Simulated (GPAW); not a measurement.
# HgS (F-43m) in GPAW: further runs

Aim: see how the results for HgS move with the level of theory and the settings. Levels: PBE, PBEsol+D4, RPBE+D3(BJ), RPBE+D4, revPBE+D3(BJ). Tasks: single point, relaxation of cell and atoms.

Everything below comes from runs of GPAW 26.7.0. Logs are shortened: lines on timing, memory, paths and dates and some standing lists are left out, and cuts for length are marked. The log counts tension as positive stress, the text compression.

## (1) Starting point

Symmetry: F-43m, No. 216, cubic system. Conventional cell: a = 5.852 Å, b = 5.852 Å, c = 5.852 Å, α = 90.00°, β = 90.00°, γ = 90.00°. Hg (site symmetry -43m) has 4 S at 2.53 Å as nearest neighbours. S (site symmetry -43m) has 4 Hg at 2.53 Å as nearest neighbours.

Measurements of this composition are mostly on another form, of space group No. 152.

## (2) Single point, PBE

run.py reads:

```python
from ase.dft.bandgap import bandgap
from ase.io import write
from ase.spacegroup import crystal
from ase.units import GPa
from gpaw import GPAW, PW

# Hg 4a
# S 4c
atoms = crystal(['Hg', 'S'],
                basis=[[0.0, 0.0, 0.0],
                       [0.25, 0.25, 0.25]],
                spacegroup=216, setting=1,  # F-43m
                cellpar=[5.8517, 5.8517, 5.8517, 90.0, 90.0, 90.0],
                primitive_cell=True)

calc = GPAW(mode=PW(600),
            xc='PBE',
            kpts={'size': (10, 10, 10), 'gamma': True},
            occupations={'name': 'fermi-dirac', 'width': 0.05},
            nbands=18,
            convergence={'density': 1e-05, 'energy': 1e-05},
            maxiter=50,
            txt='gpaw.txt')
atoms.calc = calc
energy = atoms.get_potential_energy()
forces = atoms.get_forces()
stress = atoms.get_stress()
calc.write('gs.gpw')
write('result.traj', atoms)
print(f'Energy: {energy:.6f} eV')
print('Forces (eV/A):')
print(forces.round(4))
print('Stress (GPa):', (stress / GPa).round(3))
print('Fermi level:', round(calc.get_fermi_level(), 4), 'eV')
print(f'Gap: {bandgap(calc)[0]:.4f} eV, direct: {bandgap(calc, direct=True)[0]:.4f} eV')
```

Potentials or basis: GPAW PAW data sets (gpaw-data 1.2.1), pw.

Started as:

```bash
$ OMP_NUM_THREADS=1 python run.py
```

gpaw.txt:

```text
__  _  _
 | _ |_)|_||  |
 |__||  | ||/\| - 26.7.0

Input parameters:
  mode=PW(ecut=600.0),
  convergence={'density': 1e-05, 'energy': 1e-05},
  kpts=MonkhorstPack(size=(10, 10, 10), gamma=True),
  maxiter=50,
  nbands=18,
  occupations=Occupations(name='fermi-dirac', width=0.05),
  xc=XC(name='PBE')

Diagonalizing LCAO Hamiltonian
Converting LCAO to pw mode

           S

       Hg

Atoms  # Å, Bohr magnetons
|   | symbol |        x |        y |        z |    initial magnetic moments |
|---|--------|----------|----------|----------|-----------------------------|
| 0 |     Hg | 0.000000 | 0.000000 | 0.000000 | ( 0.0000,  0.0000,  0.0000) |
| 1 |      S | 1.462925 | 1.462925 | 1.462925 | ( 0.0000,  0.0000,  0.0000) |

Unit cell  # Å
| periodic |        x |        y |        z |  lengths |    angles |
|----------|----------|----------|----------|----------|-----------|
|      yes | 0.000000 | 2.925850 | 2.925850 | 4.137777 | 60.000000 |
|      yes | 2.925850 | 0.000000 | 2.925850 | 4.137777 | 60.000000 |
|      yes | 2.925850 | 2.925850 | 0.000000 | 4.137777 | 60.000000 |

Number of symmetries: 24
Symmetry operations  # r_c * U_cc + t_c -> r_c
|    | kind |            matrix            |
|----|------|------------------------------|
|  0 |  E   |  1, 0, 0,  0, 1, 0,  0, 0, 1 |
|  1 |  σ   |  1, 0, 0,  0, 0, 1,  0, 1, 0 |
|  2 |  σ   |  1, 0,-1,  0, 1,-1,  0, 0,-1 |
|  3 |  C3  |  1, 0,-1,  0, 0,-1,  0, 1,-1 |
|  4 |  C3  |  1,-1, 0,  0,-1, 1,  0,-1, 0 |
|  5 |  σ   |  1,-1, 0,  0,-1, 0,  0,-1, 1 |
|  6 |  σ   |  0, 1, 0,  1, 0, 0,  0, 0, 1 |
|  7 |  C3  |  0, 1, 0,  0, 0, 1,  1, 0, 0 |
|  8 |  C2  |  0, 1,-1,  1, 0,-1,  0, 0,-1 |
|  9 |  S4  |  0, 1,-1,  0, 0,-1,  1, 0,-1 |
| 10 |  C3  |  0, 0, 1,  1, 0, 0,  0, 1, 0 |
| 11 |  σ   |  0, 0, 1,  0, 1, 0,  1, 0, 0 |
| 12 |  S4  |  0, 0,-1,  1, 0,-1,  0, 1,-1 |
| 13 |  C3  |  0, 0,-1,  0, 1,-1,  1, 0,-1 |
| 14 |  S4  |  0,-1, 1,  1,-1, 0,  0,-1, 0 |
| 15 |  C2  |  0,-1, 1,  0,-1, 0,  1,-1, 0 |
| 16 |  C3  |  0,-1, 0,  1,-1, 0,  0,-1, 1 |
| 17 |  S4  |  0,-1, 0,  0,-1, 1,  1,-1, 0 |
| 18 |  S4  | -1, 1, 0, -1, 0, 1, -1, 0, 0 |
| 19 |  C3  | -1, 1, 0, -1, 0, 0, -1, 0, 1 |
| 20 |  C3  | -1, 0, 1, -1, 1, 0, -1, 0, 0 |
| 21 |  S4  | -1, 0, 1, -1, 0, 0, -1, 1, 0 |
| 22 |  σ   | -1, 0, 0, -1, 1, 0, -1, 0, 1 |
| 23 |  C2  | -1, 0, 0, -1, 0, 1, -1, 1, 0 |

BZ-sampling:
  Number of BZ points: 1000
  Number of IBZ points: 47

  Monkhorst-Pack size: [10, 10, 10]
  Monkhorst-Pack shift: [0.05, 0.05, 0.05]

K-points  # in reciprocal-cell coordinates
|     |                                coordinates |     weight |
|-----|--------------------------------------------|------------|
|   0 | (  0.00000000,   0.00000000,   0.00000000) | 0.00100000 |
|   1 | (  0.10000000,   0.10000000,   0.00000000) | 0.00600000 |
|   2 | (  0.10000000,   0.10000000,   0.10000000) | 0.00800000 |
|   3 | (  0.20000000,   0.10000000,   0.10000000) | 0.01200000 |
|   4 | (  0.20000000,   0.20000000,   0.00000000) | 0.00600000 |
|   5 | (  0.20000000,   0.20000000,   0.10000000) | 0.02400000 |
|   6 | (  0.20000000,   0.20000000,   0.20000000) | 0.00800000 |
|   7 | (  0.30000000,   0.20000000,   0.10000000) | 0.02400000 |
|   8 | (  0.30000000,   0.20000000,   0.20000000) | 0.02400000 |
|   9 | (  0.30000000,   0.30000000,   0.00000000) | 0.00600000 |
| ... |                                            |            |
|  46 | (  0.50000000,   0.50000000,   0.50000000) | 0.00400000 |

Plane wave coefficients: 1695
Cutoff: 600.0 eV

Spin-components: 1 (collinear spins)
Bands:           18
Projectors:      11
Spin-degeneracy: 2
Datatype:        complex128

Parallelization:
  kpt:    1
  domain: 1
  band:   1

Density:
  Valence electrons: 24.0
  Components: 1
  Grid points: [24 24 24]
  Charge: 0.0  # |e|

Potential:
  Grid points: [24 24 24]

species:
  Hg:
    name:    Mercury
    Z:       80.0
    valence: 18
    core:    62
    charge:  0.0  # [|e|]
    compensation charges:
      type: gauss
      rc: 0.41  # [Å]
      lmax: 2
    cutoffs:
      filter: 2.17  # [Å]
      core: 2.06  # [Å]
    projectors
    | kind |    occ | energy [eV] | rcut [Å] |
    |------|--------|-------------|----------|
    |   6s |  2.000 |      -6.783 |    1.307 |
    |   5p |  6.000 |     -66.572 |    1.291 |
    |   6p |  0.000 |      -1.056 |    1.291 |
    |   5d | 10.000 |      -9.891 |    1.302 |
    |    s |        |      20.429 |    1.307 |
    |    d |        |      17.320 |    1.302 |

    Using partial waves for Hg as LCAO basis

  S:
    name:    Sulfur
    Z:       16.0
    valence: 6
    core:    10
    charge:  0.0  # [|e|]
    compensation charges:
      type: gauss
      rc: 0.24  # [Å]
      lmax: 2
    cutoffs:
      filter: 1.77  # [Å]
      core: 1.66  # [Å]
    projectors
    | kind |    occ | energy [eV] | rcut [Å] |
    |------|--------|-------------|----------|
    |   3s |  2.000 |     -17.254 |    0.974 |
    |   3p |  4.000 |      -7.008 |    0.979 |
    |    s |        |       9.957 |    0.974 |
    |    p |        |      20.203 |    0.979 |
    |    d |        |       0.000 |    0.900 |

    Using partial waves for S as LCAO basis

Reference energy: -544013.398625  # eV

eigensolver:
  PPCG
  Converge bands: occupied
  niter=2

density mixing:
  MSR1-Mixer
  Pratt-step length: 0.05
  Maximum mixing coefficient: 0.75
  Old densities: 10
  SVD Regularization: 0.005
  Good broyden scale: 1.0
  Trust region scale: 1.0
  Backstep threshold: 4.0
  History deletion threshold: 6.0
  Fourier metric: weight=20.0, sigma=0.015

occupation numbers:
  Fermi-Dirac:
    width: 0.0500  # eV

poisson solver:
  ecut: 4800.0  # eV

xc functional:
  name: PBE with 2 nearest neighbor stencil

convergence criteria:
- Maximum integral of absolute [dens]ity change: 1e-05 electrons / valence electron
- Maximum [total energy] change in last 3 cyles: 1e-05 eV / valence electron
- Maximum integral of absolute [eigenst]ate change: 4e-08 eV^2 / valence electron
maximum number of iterations: 50

SCF iterations
|iter     | |      energy | eigst |  dens |
|---------|-|-------------|-------|-------|
|iter:   1| |   -5.631313 | -0.08 |       |
|iter:   2| |   -5.546216 | -1.92 | -1.29 |
|iter:   3| |   -5.293103 | -1.58 | -1.34 |
|iter:   4| |   -5.306568 | -2.53 | -1.87 |
|iter:   5| |   -5.313000 | -3.11 | -2.24 |
|iter:   6| |   -5.313676 | -4.29 | -3.01 |
|iter:   7| |   -5.313770 | -4.91 | -3.57 |
|iter:   8| |   -5.313771c| -6.55 | -4.24 |
|iter:   9| |   -5.313772c| -7.44c| -4.89 |
|iter:  10| |   -5.313772c| -7.99c| -5.72c|

Converged in 10 steps
Energy contributions relative to reference atoms: (reference = -544013.398625)

Energy contributions:
  Kinetic:          33.620947
  Coulomb:         -28.029725
  Zero:             -2.111752
  External:          0.000000
  Xc:               -8.793044
  Entropy:          -0.000397
  Spinorbit:         0.000000
  ----------------------------
  Free energy:      -5.313970
  Extrapolated:     -5.313772

dipole moment: (-22.849242, -22.849242, -22.849242)  # |e|*Ang

Fermi level: 4.492
Eigenvalues  # (at kpt = [0.000, 0.000, 0.000])
| band index |      eig [eV] | occ [0-2] |
|------------|---------------|-----------|
|          0 |       -58.387 |     2.000 |
|        ... |               |           |
|          5 |        -2.788 |     2.000 |
|          6 |        -2.788 |     2.000 |
|          7 |        -1.907 |     2.000 |
|          8 |        -1.907 |     2.000 |
|          9 |         4.061 |     2.000 |
|         10 |         4.408 |     1.686 |
|         11 |         4.408 |     1.686 |
|         12 |         4.408 |     1.686 |
|         13 |        10.423 |     0.000 |
|         14 |        10.423 |     0.000 |
|         15 |        10.423 |     0.000 |
|         16 |        14.507 |     0.000 |
|         17 |        15.852 |     0.000 |

No gap
No difference between direct/indirect transitions

Forces  # eV/Ang
|       x |        y |       z |
|---------|----------|---------|
| 0.00000 |  0.00000 | 0.00000 |  # Hg   0
| 0.00000 | -0.00000 | 0.00000 |  # S    1

Stress tensor  # eV/Ang^3
|         x |         y |         z |
|-----------|-----------|-----------|
| -0.029872 |  0.000000 |  0.000000 |
|  0.000000 | -0.029872 |  0.000000 |
|  0.000000 |  0.000000 | -0.029872 |

# Writing to gs.gpw (mode='')
```

Wall time 22 s (1 thread of Arm Neoverse V2, shared host); peak memory 0.2 GiB.

What came out:

```yaml
Free_energy: -5.3140 eV
Pressure: 4.8 GPa
Band_gap_on_the_k_mesh: none (metal or under the smearing width)
```

Levels at points of the mesh, in eV from the Fermi level:
```
           k point  band 8  band 9  band 10  band 11  band 12  band 13  band 14
(0.00, 0.00, 0.00)   -6.40   -6.40    -0.43    -0.08    -0.08    -0.08     5.93
(0.50, 0.50, 0.00)   -6.24   -5.95    -4.91    -2.42    -2.42     3.25     3.34
(0.50, 0.50, 0.50)   -6.33   -5.98    -5.55    -1.06    -1.06     1.61     6.67
```

## (3) Relaxation of cell and atoms, PBEsol+D4

run.py reads:

```python
from ase.calculators.mixing import SumCalculator
from ase.filters import FrechetCellFilter
from ase.io import read, write
from ase.optimize import LBFGS
from dftd4.ase import DFTD4
from gpaw import GPAW, PW, setup_paths

setup_paths.insert(0, '.')

atoms = read('POSCAR')

calc = GPAW(mode=PW(600),
            xc='PBEsol',
            kpts={'size': (8, 8, 8), 'gamma': True},
            occupations={'name': 'fermi-dirac', 'width': 0.05},
            nbands=18,
            convergence={'density': 1e-05, 'forces': 0.0001},
            maxiter=150,
            txt='gpaw.txt')
atoms.calc = SumCalculator([calc, DFTD4(method='pbesol')])
opt = LBFGS(FrechetCellFilter(atoms), trajectory='relax.traj', logfile='-')
done = opt.run(fmax=0.02, steps=40)
calc.write('gs.gpw')
write('result.traj', atoms)
print('Converged:', done)
print('Cell:', atoms.cell.cellpar().round(4))
print('Volume:', round(atoms.get_volume(), 4))
print(atoms.get_scaled_positions().round(5))
```

POSCAR reads:

```
HgS
1.0
    0.0000000000      2.9258500000      2.9258500000
    2.9258500000      0.0000000000      2.9258500000
    2.9258500000      2.9258500000      0.0000000000
Hg S
1 1
Direct
    0.0000000000      0.0000000000      0.0000000000
    0.7500000000      0.7500000000      0.7500000000
```

Potentials or basis: PAW data sets generated in the run's folder for this functional, pw.

Started as:

```bash
$ gpaw-setup -f PBEsol Hg S
$ OMP_NUM_THREADS=1 python run.py
```

Wall time 71 s (1 thread of Arm Neoverse V2, shared host); peak memory 0.26 GiB.

Results (log left out):

* Free energy: -6.4731 eV
* Relaxed volume: 25.11 Å³/atom
* Relaxed cell: a = 4.141 Å, b = 4.141 Å, c = 4.141 Å, α = 60.00°, β = 60.00°, γ = 60.00°
* Space group after relaxing (to 0.05 Å): F-43m (No. 216)
* Energy gained by relaxing: 0.1 meV/atom
* Ionic steps: 3
* Pressure after relaxing: 0.0 GPa
* Band gap on the k mesh: none (metal or under the smearing width)
* Dispersion energy per atom: -0.195 eV

Step by step:
| step | energy change (eV) | largest force (eV/Å) | pressure (GPa) | volume (Å³) |
| --- | --- | --- | --- | --- |
| 1 | 0.0000 | 0.0000 | 0.17 | 50.09 |
| 2 | 0.0000 | 0.0000 | 0.13 | 50.12 |
| 3 | -0.0001 | 0.0000 | 0.00 | 50.22 |

Final structure:
```cif
data_structure
_symmetry_space_group_name_H-M 'P 1'
_symmetry_Int_Tables_number 1
_cell_length_a 4.1414
_cell_length_b 4.1414
_cell_length_c 4.1414
_cell_angle_alpha 60.000
_cell_angle_beta 60.000
_cell_angle_gamma 60.000
_cell_volume 50.22
loop_
_atom_site_label
_atom_site_type_symbol
_atom_site_fract_x
_atom_site_fract_y
_atom_site_fract_z
_atom_site_occupancy
Hg1 Hg 0.00000 0.00000 0.00000 1
S1 S 0.75000 0.75000 0.75000 1
```

Levels at points of the mesh, in eV from the Fermi level:
```tsv
k point	band 10	band 11	band 12	band 13	band 14
(0.00, 0.00, 0.00)	-0.52	-0.06	-0.06	-0.06	5.86
(0.50, 0.00, 0.00)	-5.58	-1.04	-1.04	1.53	6.60
(0.50, 0.50, 0.00)	-4.93	-2.41	-2.41	3.19	3.22
(0.50, 0.50, 0.50)	-5.58	-1.04	-1.04	1.53	6.60
```

Caveat: the real-space grid changes only in steps as the cell moves; pairwise dispersion overbinds metals, which lowers pressure and volume. Spin-orbit coupling is left out, which matters for the levels of Hg.

## (4) Relaxation of cell and atoms, RPBE+D3(BJ)

run.py reads:

```python
from ase import Atoms
from ase.calculators.mixing import SumCalculator
from ase.filters import FrechetCellFilter
from ase.io import write
from ase.optimize import LBFGS
from dftd3.ase import DFTD3
from gpaw import GPAW, PW

atoms = Atoms(['Hg', 'S'],
              cell=[[0.0, 2.92585, 2.92585],
                    [2.92585, 0.0, 2.92585],
                    [2.92585, 2.92585, 0.0]],
              scaled_positions=[[0.0, 0.0, 0.0],
                                [0.75, 0.75, 0.75]],
              pbc=True)

calc = GPAW(mode=PW(600),
            xc='RPBE',
            kpts={'size': (8, 8, 8), 'gamma': True},
            occupations={'name': 'fermi-dirac', 'width': 0.05},
            nbands=18,
            convergence={'density': 1e-05, 'forces': 0.0001},
            maxiter=150,
            txt='gpaw.txt')
atoms.calc = SumCalculator([calc, DFTD3(method='rpbe', damping='d3bj')])
opt = LBFGS(FrechetCellFilter(atoms), trajectory='relax.traj', logfile='-')
done = opt.run(fmax=0.01, steps=100)
calc.write('gs.gpw')
write('result.traj', atoms)
print('Converged:', done)
print('Cell:', atoms.cell.cellpar().round(4))
print('Volume:', round(atoms.get_volume(), 4))
print(atoms.get_scaled_positions().round(5))
```

Potentials or basis: the program's PAW data sets (release 1.2.1) made for this functional, pw.

Started as:

```bash
$ OMP_NUM_THREADS=1 python run.py
```

Wall time 48 s (1 thread of Arm Neoverse V2, shared host); peak memory 0.22 GiB.

Results (log left out):

| Item | Value |
| --- | --- |
| Free energy | -7.0554 eV |
| Relaxed volume | 24.16 Å³/atom |
| Relaxed cell | a = 4.088 Å, b = 4.088 Å, c = 4.088 Å, α = 60.00°, β = 60.00°, γ = 60.00° |
| Space group after relaxing (to 0.05 Å) | F-43m (No. 216) |
| Energy gained by relaxing | 6.3 meV/atom |
| Ionic steps | 4 |
| Pressure after relaxing | 0.0 GPa |
| Band gap on the k mesh | none (metal or under the smearing width) |
| Dispersion energy per atom | -1.297 eV |

Step by step:
```tsv
step	energy change (eV)	largest force (eV/Å)	pressure (GPa)	volume (Å³)
1	0.0000	0.0000	-2.28	50.09
2	-0.0048	0.0000	-1.83	49.71
3	-0.0125	0.0000	0.10	48.25
4	-0.0125	0.0000	0.00	48.32
```

Final structure:
```
Hg S
1.0
     0.00000    2.89094    2.89094
     2.89094    0.00000    2.89094
     2.89094    2.89094    0.00000
Hg S
1 1
Direct
  0.00000 0.00000 0.00000
  0.75000 0.75000 0.75000
```

Levels at points of the mesh, in eV from the Fermi level:
```tsv
k point	band 10	band 11	band 12	band 13	band 14
(0.00, 0.00, 0.00)	-0.22	-0.05	-0.05	-0.05	5.97
(0.50, 0.50, 0.00)	-5.03	-2.54	-2.54	3.39	3.46
(0.50, 0.50, 0.50)	-5.74	-1.10	-1.10	1.76	6.74
```

Caveat: the real-space grid changes only in steps as the cell moves; pairwise dispersion overbinds metals, which lowers pressure and volume. Spin-orbit coupling is left out, which matters for the levels of Hg.

(Part 1 of 2 ends here.)
